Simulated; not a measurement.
The system is CaHg.

```
Hg Ca
1.0
     3.75465    0.00000    0.00000
     0.00000    3.75465    0.00000
     0.00000    0.00000    3.75465
Hg Ca
1 1
Direct
  0.50000 0.50000 0.50000
  0.00000 0.00000 0.00000
```

The cell comes from a database or a generator and needn't be the stable form of this composition.

* Program: an electronic-structure code
* Task: relaxation of cell and atoms
* Functional: LDA
* Potentials or basis: built-in PAW
* Cutoff: 420 eV (not typed: the program's choice for these potentials)
* k mesh: 5 × 5 × 5
* Occupations: fermi-dirac, width 0.05 eV
* Spin: no spin polarisation

At the start: volume 26.47 Å³/atom.

Problem. How do energy, volume and symmetry change on relaxing?

Solution. It ends after 4 steps and the volume is 24.23 Å³/atom (-8.5 %); space group Pm-3m (No. 221, to 0.05 Å).

Step by step:
| step | energy change (eV) | largest force (eV/Å) | volume (Å³) |
| --- | --- | --- | --- |
| 1 | 0.0000 | 0.0000 | 52.93 |
| 2 | -0.0539 | 0.0000 | 48.67 |
| 3 | -0.0541 | 0.0000 | 48.46 |
| 4 | -0.0535 | 0.0000 | 48.46 |

Final structure:
```
Hg Ca
1.0
     3.64571    0.00000    0.00000
     0.00000    3.64571    0.00000
     0.00000    0.00000    3.64571
Hg Ca
1 1
Direct
  0.50000 0.50000 0.50000
  0.00000 0.00000 0.00000
```

Caveat: the plane-wave basis is chosen anew once the cell has moved, so the energies of steps on either side of that aren't comparable; the PAW data sets come from PBE, with cores solved anew for the run's functional, which leaves a small shift of forces and pressure.

Run time: the LDA cell relaxation behind this (2 atoms in its input) took 2.8 s of wall time on 2 threads of Intel Xeon at 2.7 GHz, with a peak memory of 0.33 GiB. Command: `dft run input.yaml --threads 2 --pin off --max-ram 5632MiB --backend cpu --events-out ev --progress --plain --runs-dir out`. The host was shared with other jobs. The program was a development build.
